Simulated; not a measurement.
LiMg: what symmetry allows forces and stress to be

```xyz
4
Lattice="5.0940 0.2948 0.0000 0.2004 3.1611 0.0000 0.0000 0.0000 4.7104" Properties=species:S:1:pos:R:3 pbc="T T T"
Li    3.8205    0.2211    1.3642
Li    1.2735    0.0737    3.4711
Mg    1.3737    1.6542    1.0392
Mg    3.9207    1.8016    3.5463
```

Method: DFT PBEsol, scalar-relativistic, plane waves, PAW.

Cutoff 420 eV; k points 8×12×8 on the computed 4-atom cell (Γ-centred); Gaussian smearing, width 0.10 eV; no spin polarisation.

This distorted cell has space group P2, with 2 operations.

Question: Without a calculation: in which directions can each atom feel a force?

Answer: A force must be left unchanged by every operation that keeps its atom in place, so it lies in the space that those operations leave fixed. Atoms that the group maps onto each other feel forces of one size.
```tsv
atom	site symmetry	operations at the site	equivalent to atom	allowed force (Cartesian)
Li1	2	2	1	along (0.00, 0.00, 1.00)
Li2	2	2	2	along (0.00, 0.00, 1.00)
Mg3	2	2	3	along (0.00, 0.00, 1.00)
Mg4	2	2	4	along (0.00, 0.00, 1.00)
```

That leaves 4 independent force components of 12, tied by 1 condition that the forces sum to zero, so 3 remain. A relaxation in this cell that keeps the symmetry moves the atoms in these directions alone.

Question: And the stress tensor?

Answer: It must be invariant under the point group, which leaves 4 independent components: yz, xz vanish.

Question: Do the computed values obey this?

Answer: Yes. Forces (eV/Å):
```
Li1  0.000  0.000 -0.519
Li2  0.000  0.000 -0.222
Mg3  0.000  0.000  0.269
Mg4  0.000  0.000  0.472
```

Stress (GPa, compression positive, xx yy zz yz xz xy): -1.14 2.80 4.40 0.00 0.00 -2.02. The program imposes the same operations on density, forces and stress, so this confirms the analysis and is no independent test of the calculation.

Time and hardware: the PBEsol single point behind this (4 atoms in its input) needed 58 s of wall time on one thread (processor not recorded). Command: `dft run input.yaml --threads 1 --pin off --max-ram 1331MiB --backend cpu --events-out ev --progress --plain --runs-dir out`. The program was a development build.
